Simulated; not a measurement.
CuI:

```
CELL_PARAMETERS angstrom
4.31000 0.00000 0.00000
-2.15500 3.73257 0.00000
0.00000 0.00000 7.09000
ATOMIC_POSITIONS crystal
I 0.66667 0.33333 0.88500
I 0.33333 0.66667 0.38500
Cu 0.66667 0.33333 0.50000
Cu 0.33333 0.66667 0.00000
```

Measurements of this composition are mostly on another form, of space group No. 216.

Program: an electronic-structure code. Alike in all runs: task band structure; potentials or basis all-electron LAPW, scalar-relativistic; no spin polarisation; cell as given; k mesh 7 × 7 × 4; cutoff (eV) 263; smearing fermi-dirac 0.05 eV; basis error allowed 0.002 eV/atom.

Question: Order these runs on this cell by their pressure, lowest first.
A. level PBEsol
B. level r2SCAN
C. level LDA

Answer: C (-5.0 GPa), A (-3.2 GPa), B (-1.6 GPa).

Time and hardware: 3 timed runs behind this (inputs of 4 atoms) took 41 to 42 s of wall time each, on 2 threads of AMD EPYC 7R13 (Zen 3). The hosts were shared with other jobs. The program was a development build.
